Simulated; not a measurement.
## Settings compared: BaTiO3

Input:

```yaml
crystal:
  lattice:
    - [4.00860868, 0.0, 4.00860868]
    - [0.0, 4.00860868, 0.0]
    - [4.00860868, 0.0, -4.00860868]
  atoms:
    - { symbol: Ba, position: [0.0, 0.0, 0.0] }
    - { symbol: Ba, position: [0.5, 0.0, 0.5] }
    - { symbol: Ti, position: [0.0, 0.5, 0.5] }
    - { symbol: Ti, position: [0.5, 0.5, 0.0] }
    - { symbol: O, position: [0.25, 0.5, 0.75] }
    - { symbol: O, position: [0.75, 0.5, 0.25] }
    - { symbol: O, position: [0.0, 0.0, 0.5] }
    - { symbol: O, position: [0.5, 0.0, 0.0] }
    - { symbol: O, position: [0.25, 0.5, 0.25] }
    - { symbol: O, position: [0.75, 0.5, 0.75] }
  symmetry: { tolerance: 0.0003 }
kpoints:
  mp_grid: { grid: [3, 5, 3], shift: [0, 0, 0] }
magnetization:
  spin_polarized: false
scf:
  occupations: { method: gaussian, width: 0.0133 }
hamiltonian:
  pseudopotentials: { kind: paw }
  xc: r2scan
basis:
  ecutwfc: 500
output:
  forces: true
  stress: true
  eigenvalues: true
```

Run with:

```bash
dft run input.yaml --threads 1 --pin off --max-ram 2560MiB --backend cpu --events-out ev --progress --plain --runs-dir out
```

Origin of the cell: a database entry, scaled a little.

Output of this run (shortened):

```
SCF iter   1: F=—  HF=-20367.387864 eV  Δρ=2.20e-2  dr2=7.91e-1  dr2_τ=4.77e-1  defer=1
SCF iter   2: F=—  HF=-20367.586251 eV  Δρ=1.14e-2  dr2=1.02e-1  dr2_τ=4.28e-2  defer=21
SCF iter   3: F=—  HF=-20367.572840 eV  Δρ=3.68e-3  dr2=1.18e-2  dr2_τ=8.72e-4  defer=12
SCF iter   4: F=—  HF=-20367.571235 eV  Δρ=1.52e-3  dr2=2.12e-3  dr2_τ=3.28e-4  defer=12
SCF iter   5: F=—  HF=-20367.570927 eV  Δρ=3.21e-4  dr2=1.03e-4  dr2_τ=8.13e-6  defer=12
SCF iter   6: F=—  HF=-20367.570934 eV  Δρ=9.39e-5  dr2=1.21e-5  dr2_τ=9.97e-7  defer=12
SCF iter   7: F=—  HF=-20367.570930 eV  Δρ=4.39e-5  dr2=2.46e-6  dr2_τ=2.30e-7  defer=12
SCF iter   8: F=—  HF=-20367.570929 eV  Δρ=8.70e-6  dr2=1.03e-7  dr2_τ=1.06e-8  defer=12
SCF iter   9: F=-20367.570929 eV  HF=-20367.570929 eV  Δρ=1.10e-6  dr2=8.34e-10  dr2_τ=1.18e-10
SCF 1 converged in 9 iterations: F = -20367.570929 eV  dr2 = 8.34e-10
SCF converged after 9 iterations
Free energy (F): -20367.570929 eV
Harris-Foulkes:  -20367.570929 eV  (|F-HF|=3.57e-10)
Internal energy: -20367.570929 eV  (E = F + TS)
E sigma→0 (E₀):  -20367.570929 eV
Fermi energy:    10.997888 eV
--- Per-component energies (eV) ---
  E_band       = -353.614821
  E_kinetic    = 1945.419727
  E_local      = -4193.984923  (includes V_loc(G=0)·N_el)
  E_nonlocal   = 398.450745
  E_hartree    = 1635.903012
  E_xc         = -950.322821
  E_vxc        = -1207.963306  (∫ρ·V_xc dr)
  E_paw        = -13569.340956  (= ΣΔE_a)
  E_vpaw       = -640.818648  (= ΣTr[D̂ρ^β])
  E_aug_tail   = 0.006157  (compensation charges beyond the density's cutoff)
  E_vtau       = 73.469950  (kinetic-family band-sum trace: ∫τ·v_τ [+ j·A + Jᵃ·Aᵃ] dr)
  E_ewald      = -5633.144141
  E_core_change = -0.557728  (= ΣΔE_core)
  E_smearing   = -0.000000  (= −TS)
  Σ components = -20367.570929   (vs F -20367.570929, Δ=0.00e0)
--- Forces (eV/Å), atoms counted from 1 ---
  atom   1  Ba     0.000000     0.000000     0.000000
  atom   2  Ba     0.000000     0.000000     0.000000
[… 3 lines left out …]
  atom   6  O      0.000000     0.000000    -0.000000
  atom   7  O      0.000000     0.000000    -0.000000
  atom   8  O      0.000000     0.000000     0.000000
  atom   9  O      0.000000    -0.000000     0.000000
  atom  10  O      0.000000    -0.000000    -0.000000
  max |Σ_I F_I| component: 0.0 eV/Å
--- Stress (GPa, compression-positive) ---
       -1.892075       0.000000       0.000000
        0.000000      -1.944396       0.000000
       -0.000000       0.000000      -1.892075
  P = ⅓ Tr σ = -1.9095 GPa (-19.095 kbar)
```

The same input was run again with these changes:

1. `scf.convergence.dr2_threshold` default → 1.0e-08
2. `scf.convergence.dr2_threshold` default → 1.0e-09; `kpoints.mp_grid.grid` [3, 5, 3] → [4, 6, 4]
3. `scf.algorithm` default → density_mixing
4. `scf.occupations` { method: gaussian, width: 0.0133 } → { method: fixed }; `scf.max_iter` default → 75

```tsv
run	end	SCF iterations	P (GPa)	max force component (eV/Å)	moment (μB)	ΔE(σ→0) (meV/atom)
base	converged	9	-1.91	0.000	–	0
1	converged	9	-1.91	0.000	–	0.00
2	converged	10	-1.93	0.000	–	-0.74
3	converged	9	-1.91	0.000	–	0.00
4	converged	8	-1.91	0.000	–	0.00
```

Energies are compared only where functional, datasets, charge and starting cell are the same.

The base run ran for 14 s on 1 thread of Arm Neoverse V1, on a shared host, peak memory 0.66 GiB, from the program's own first density.
